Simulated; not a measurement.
Runs of the program on YNi2B2C. It takes space group I4/mmm (No. 139, tetragonal). The conventional cell has a = 3.549 Å, b = 3.549 Å, c = 10.373 Å, α = 90.00°, β = 90.00°, γ = 90.00°. Y (site symmetry 4/mmm) is surrounded by 4 C at 2.51 Å. Ni (site symmetry -4m2) has 4 B at 2.09 Å as nearest neighbours. C (site symmetry 4/mmm) has 2 B at 1.49 Å as nearest neighbours. B (site symmetry 4mm) is surrounded by 1 C at 1.49 Å. The cell is a database's computed one.

| spin | fixed moment (μB) | pressure (GPa) | moment (μB) | largest force (eV/Å) |
| --- | --- | --- | --- | --- |
| collinear, ferromagnetic start | 4.0 | 8.0 | 4.00 | (b) |
| collinear, ferromagnetic start | 2.0 | 2.4 | 2.00 | (a) |
| collinear, ferromagnetic start | 1.5 | 1.5 | 1.50 | 0.33 |
| collinear, program default start | 0.0 | 0.2 | 0.00 | 0.03 |
| collinear, ferromagnetic start | 3.0 | 4.6 | 3.00 | 1.03 |

Alike in all rows: task single point; level PBE; potentials or basis built-in PAW; cell as given; k mesh 9 × 9 × 9; cutoff (eV) 420; smearing fermi-dirac 0.05 eV.

Task: Fill in the values left out.

Result: (a) 0.63; (b) 1.00.

Caveats: the total moment is fixed, so each spin has its own Fermi level; the thresholds are loose for stress; forces of over 1 eV/Å show positions far from the minimum, so gaps and moduli don't describe the material at rest (some runs).

Time and hardware: 5 timed runs behind this (PBE single point; inputs of 6 atoms) took 10 to 23 s of wall time each (median 19 s), on 2 threads of Intel Xeon Platinum 8259CL (Skylake/Cascade Lake). Launch command: `dft run input.yaml --threads 2 --pin off --max-ram 5632MiB --backend cpu --events-out ev --progress --plain --runs-dir out`. The hosts were shared, and the program was a development build.
